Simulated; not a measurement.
Runs of the program on Bi2Te2Se. It takes space group R-3m (No. 166, trigonal). Conventional cell: a = 4.322 Å, b = 4.322 Å, c = 31.757 Å, α = 90.00°, β = 90.00°, γ = 120.00°. Bi (site symmetry 3m) has 3 Te at 3.05 Å and 3 Se at 3.11 Å as nearest neighbours. Te (site symmetry 3m) is surrounded by 3 Bi at 3.05 Å. Around Se (site symmetry -3m) lie 6 Bi at 3.11 Å. The cell is a database's computed one.

| task | level | spin | cell | k mesh | cutoff (eV) | points for each segment of the path | gap on the mesh (eV) | pressure (GPa) | relaxed volume (Å³/atom) | largest force (eV/Å) |
| --- | --- | --- | --- | --- | --- | --- | --- | --- | --- | --- |
| band structure | BLYP | off | as given | 7 × 7 × 7 | 420 | 14 | 0.52 | 4.0 | - | 0.34 |
| relaxation of cell and atoms | revPBE | off | relaxed | 7 × 7 × 7 | 420 | - | (b) | 0.0 | 43.50 | - |
| band structure | revPBE | off | as given | 7 × 7 × 7 | 420 | 14 | 0.53 | 1.9 | - | 0.16 |
| band structure | r2SCAN | SOC, no magnetisation | as given | 5 × 5 × 5 | 500 | 14 | 0.05 | (a) | - | 0.07 |
| relaxation of cell and atoms | revPBE+D3(BJ) | off | relaxed | 7 × 7 × 7 | 420 | - | 0.06 | 0.0 | 30.96 | - |
| relaxation of cell and atoms | revPBE+D4 | off | relaxed | 7 × 7 × 7 | 420 | - | 0.09 | 0.0 | 31.38 | - |

Alike in all rows: potentials or basis built-in PAW; smearing fermi-dirac 0.05 eV.

Estimate the missing entries.

(a) 0.4; (b) 0.99.

Caveats: the PAW data sets come from PBE, with cores solved anew for the run's functional, which leaves a small shift of forces and pressure; spin-orbit coupling is left out, which as a rule narrows the gap of such compounds by several tenths of an eV (some runs); odd divisions of the mesh miss points on the zone boundary, where band edges often lie, so the gap on the mesh can be too wide (some runs); the plane-wave basis is chosen anew once the cell has moved, so the energies of steps on either side of that aren't comparable (some runs); the volume moved by over 15 % (some runs).

A k mesh can miss the band edges, and rows without SOC leave out spin-orbit coupling on Bi, Se, Te.

Runs at the PBE level aren't shown here.

Wall time of the runs with 5 atoms in the input: BLYP band structure, 47 s; revPBE band structure, 68 s; revPBE+D4 cell relaxation, 2.4 min; revPBE+D3(BJ) cell relaxation, 2.4 min; revPBE cell relaxation, 4.5 min; r2SCAN band structure with spin-orbit coupling, 11 min. They ran on 2 threads of Intel Xeon at 2.5 GHz (Skylake/Cascade Lake). Launch command: `dft run input.yaml --threads 2 --pin off --max-ram 5632MiB --backend cpu --events-out ev --progress --plain --runs-dir out`. Each time covers all that its run computed. The hosts were shared, so the times are rough. The program was a development build.
